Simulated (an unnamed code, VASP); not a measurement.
# SnO2: VASP beside the unnamed code, part 3 of 3

Aim: how closely do two programs agree when they are given the same cell, functional and k mesh? Of the first pair: The cell is taken from a series of runs on this material, whose earlier steps may have relaxed, scaled, displaced or heated it; both programs get it as it stands.

VASP 6.6.1 and the unnamed code.

So far: The structure; VASP: single point, PBE, pair 1; the unnamed code: single point, PBE, pair 1; Comparison; the unnamed code: relaxation, PBE; VASP: single point, PBE, start cell, pair 2.

## Step 6: VASP: single point, PBE, start cell, pair 2 (continued)

Level of this step: PBE; plane waves and PAW (O, Sn_d) (VASP).

Numbers of over 12 decimals in the logs are rounded to 6 here.

From OUTCAR (step 6):

```text
  Total       18.0885568     24.1823892     15.0141639      0.0000000      0.0000000      0.0000000
  in kB       50.9592916     68.1269066     42.2980764      0.0000000      0.0000000      0.0000000
  external PRESSURE =      53.7947582 kB  Pullay stress =       0.0000000 kB

 POSITION                                       TOTAL-FORCE (eV/Angst)
 -----------------------------------------------------------------------------------
      0.00000      3.35027     19.63589         0.000000     -0.000000     -0.351328
      1.59325      5.40801     18.34335         0.000000      1.217141      0.709836
      1.59325      1.29254     18.34335         0.000000     -1.217141      0.709836
      0.00000      3.35027     17.05082         0.000000     -0.000000     -1.396740
      0.00000      0.00000     16.28561         0.000000     -0.000000      0.751217
      1.59325      2.05774     14.99308         0.000000     -0.469191     -0.020270
      1.59325      4.64281     14.99308         0.000000      0.469191     -0.020270
      0.00000      0.00000     13.70054         0.000000     -0.000000     -0.220899
      0.00000      3.35027     12.93534         0.000000     -0.000000      0.220899
      1.59325      5.40801     11.64281         0.000000     -0.469191      0.020270
      1.59325      1.29254     11.64281         0.000000      0.469191      0.020270
      0.00000      3.35027     10.35027         0.000000     -0.000000     -0.751217
      0.00000      0.00000      9.58507         0.000000     -0.000000      1.396740
      1.59325      2.05774      8.29253         0.000000      1.217141     -0.709836
[...]
-----------------------------------------------------------------------------------
    total drift:                                0.000000     -0.001319      0.000291

  FREE ENERGIE OF THE ION-ELECTRON SYSTEM (eV)
  ---------------------------------------------------
  free  energy   TOTEN  =      -144.9823033064 eV

  energy  without entropy=     -144.9823013300  energy(sigma->0) =     -144.98230232

[... 2 parts as in an earlier step ...]

[... 1 further part left out ...]
[key lines of the parts left out:]
E-fermi :   0.3501
```

## Step 7: Side by side

Forces on 9 of the 24 atoms, those with the largest forces and the largest differences (eV/Å; atoms numbered as in POSCAR):

```
atom       unnamed x, y, z          VASP x, y, z
  O1  0.000, 0.000, -0.431  0.000, 0.000, -0.351
  O2   0.000, 1.250, 0.701   0.000, 1.217, 0.710
  O3  0.000, -1.250, 0.701  0.000, -1.217, 0.710
 O14  0.000, 1.250, -0.701  0.000, 1.217, -0.710
 O16   0.000, 0.000, 0.431   0.000, 0.000, 0.351
Sn17   0.000, 0.000, 2.666   0.000, 0.000, 2.664
Sn18  0.000, 0.000, -1.476  0.000, 0.000, -1.435
Sn23  0.000, 0.000, -2.666  0.000, 0.000, -2.664
Sn24   0.000, 0.000, 1.476   0.000, 0.000, 1.435
```

The forces differ by 19 meV/Å r.m.s., which is 2.8 % of the r.m.s. force of 0.675 eV/Å (both taken over all components). Where the cell holds vacuum, a pressure given here is an average over it and none of the material.

## Step 8: unnamed code: relaxation, PBE

This run makes the geometry at which the two programs are then compared.

The structure compared here is the end of the unnamed-code relaxation.

This is the run of step 5 again, met here at its other cell.

## Step 9: VASP: single point, PBE, relaxed atoms in a fixed cell, pair 3

The same cell, functional, mesh and smearing now go to VASP, with its own data sets.

Input file INCAR:

```
SYSTEM = SnO2
PREC = Accurate
ENCUT = 520
EDIFF = 1E-06
NELM = 120
ISMEAR = -1
SIGMA = 0.02
LREAL = .FALSE.
ALGO = Normal
GGA = PE
NBANDS = 128
LORBIT = 11
LWAVE = .FALSE.
LCHARG = .FALSE.
ISIF = 2
LASPH = .TRUE.
GGA_COMPAT = .FALSE.
EFERMI = MIDGAP
KPAR = 4
```

Input file POSCAR:

```
SnO2
1.0
    3.1865000000      0.0000000000      0.0000000000
    0.0000000000      6.7005438590      0.0000000000
    0.0000000000      0.0000000000     26.6358856261
O Sn
16 8
Direct
    0.0000000000      0.5000000000      0.7428313146
    0.5000000000      0.8141650479      0.6995671673
    0.5000000000      0.1858349521      0.6995671673
    0.0000000000      0.5000000000      0.6418116144
    0.0000000000      0.0000000000      0.6133157050
    0.5000000000      0.3071000000      0.5628901930
    0.5000000000      0.6929000000      0.5628901930
    0.0000000000      0.0000000000      0.5143641200
    0.0000000000      0.5000000000      0.4856358800
    0.5000000000      0.8071000000      0.4371098070
    0.5000000000      0.1929000000      0.4371098070
    0.0000000000      0.5000000000      0.3866842950
    0.0000000000      0.0000000000      0.3581883856
    0.5000000000      0.3141650479      0.3004328327
    0.5000000000      0.6858349521      0.3004328327
    0.0000000000      0.0000000000      0.2571686854
    0.5000000000      0.5000000000      0.6975394213
    0.0000000000      0.0000000000      0.6891598277
    0.5000000000      0.0000000000      0.5628901930
    0.0000000000      0.5000000000      0.5628901930
    0.5000000000      0.5000000000      0.4371098070
    0.0000000000      0.0000000000      0.4371098070
    0.5000000000      0.0000000000      0.3024605787
    0.0000000000      0.5000000000      0.3108401723
```

Input file KPOINTS:

```
Automatic mesh
0
Gamma
6 4 1
0 0 0
```

PAW data sets: O and Sn_d (PBE family, release 64).

The run is started by

```
$ mpirun -np 4 vasp_std
```

The log of the run:

```text
[... set-up lines as in an earlier step ...]
 entering main loop
       N       E                     dE             d eps       ncg     rms          rms(c)
[... 26 cycles as in an earlier step ...]
   1 F= -.14602446E+03 E0= -.14602446E+03  d E =-.297460E-08
```

OUTCAR, selected parts (step 9):

```text
[... 6 parts as in an earlier step ...]

[... 1 further part left out ...]
[key lines of the parts left out:]
E-fermi :   0.2096
```

## Step 10: Differences

Both answers:

```
              quantity  unnamed  VASP  difference
gap on the k mesh (eV)   0.738  0.715      +0.023
```

Forces on 10 of the 24 atoms, those with the largest forces and the largest differences (eV/Å; atoms numbered as in POSCAR):

```
atom        unnamed x, y, z           VASP x, y, z
  O1   0.000, 0.000, -0.009    0.000, 0.000, 0.063
  O6  0.000, -0.633, -0.122  0.000, -0.649, -0.122
  O7   0.000, 0.633, -0.122   0.000, 0.649, -0.122
  O9   0.000, 0.000, -0.097   0.000, 0.000, -0.066
 O10   0.000, -0.633, 0.122   0.000, -0.649, 0.122
 O11    0.000, 0.633, 0.122    0.000, 0.649, 0.122
 O16    0.000, 0.000, 0.009   0.000, 0.000, -0.063
Sn20    0.000, 0.000, 1.497    0.000, 0.000, 1.478
Sn22   0.000, 0.000, -1.497   0.000, 0.000, -1.478
Sn24    0.000, 0.000, 0.017   0.000, 0.000, -0.020
```

The forces differ by 18 meV/Å r.m.s., which is 6.1 % of the r.m.s. force of 0.292 eV/Å (both taken over all components). A gap on the mesh is an upper bound, since the band edges may lie between its points. Where the cell holds vacuum, a pressure given here is an average over it and none of the material.

## Step 11: Results

```yaml
r_m_s_force_difference_single_point_pbe_pair_1: 6.1 % of the r.m.s. force
r_m_s_force_difference_single_point_pbe_start_cell_pair_2: 2.8 % of the r.m.s. force
r_m_s_force_difference_single_point_pbe_relaxed_atoms_in_a_fixed_cell_pair_3: 6.1 % of the r.m.s. force
```

The r.m.s. force difference is 6.1 % of the r.m.s. force (single point, PBE, pair 1), beyond the 3 % picked in this series as the mark of a large difference. What causes the difference of the single point, PBE, pair 1 pair stays open here. What causes the difference of the single point, PBE, relaxed atoms in a fixed cell, pair 3 pair stays open here. Pairs 1 and 3 hold one cell, so they aren't independent. Such differences can come from data sets, numerical settings and the points named under the comparisons, not from the functional's error against experiment.

[Lines on the potential files, build, host, timing and source positions are cut from VASP's logs without a mark.]

[Logs are printed without paths, hosts, clocks, repeated set-up lines and the standing remarks that a program may print on its own settings, such as how far it seeks lower states.]

[Hosts, paths, dates, database ids (printed as entryN), source tags and the programs' standing remarks are cut or masked in the printed files.]

[VASP runs that did not converge can be left out without a line of their own.]
